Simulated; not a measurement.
# ZnCl2: do energies and stresses tell the same story?

Theory: DFT r2SCAN, scalar-relativistic, plane waves, PAW.

Plane waves to 500 eV, a k mesh through Γ of 6×6×6 on the computed 6-atom cell and Gaussian smearing (0.02 eV); no spin polarisation.

Relaxed cell: I-42d, a = 5.507 Å, b = 5.507 Å, c = 10.190 Å, α = 90.00°, β = 90.00°, γ = 90.00°, 6 atoms in the primitive cell. Whether it is the stable form of this composition wasn't checked.

Energies at zero smearing and pressures from the stress tensor, at volumes with shape and atoms relaxed:
```csv
V (Å³/atom),E − E(first) (meV/atom),P (GPa)
24.207,0.00,0.694
24.980,-2.40,0.370
25.752,-3.23,0.015
26.525,-2.62,-0.250
27.297,-1.35,-0.381
```

Question: Check P = −dE/dV between neighbouring volumes, and get the bulk modulus from the pressures alone.

Answer: With 1 eV/Å³ = 160.2 GPa:
| middle V (Å³/atom) | −ΔE/ΔV (GPa) | mean P (GPa) |
| --- | --- | --- |
| 24.593 | 0.497 | 0.532 |
| 25.366 | 0.173 | 0.193 |
| 26.139 | -0.127 | -0.117 |
| 26.911 | -0.263 | -0.315 |

The two differ by 0.052 GPa at most. The mean of two end pressures misses the average over a step by about ΔV² P″/12, up to 0.011 GPa here; with that taken off 0.063 GPa remains, from the finite cutoff, the mesh or the relaxation's tolerance. Around V = 25.752 Å³/atom, the two neighbours give B = −V ΔP/ΔV = 25.752 × 0.620 / 1.545 = 10.3 GPa, against B0 = 8.3 GPa from the Birch–Murnaghan fit of the energies, which describes these points poorly (B0' = 11.1).

Wall times with 6 atoms in the input, where recorded: r2SCAN fixed-volume relaxation (4 runs), 2.2 to 4.3 min each; r2SCAN cell relaxation, 3.5 min; r2SCAN single point, 3.5 min. They ran on one thread (processor not recorded). Each time covers all that its run computed. The program was a development build.
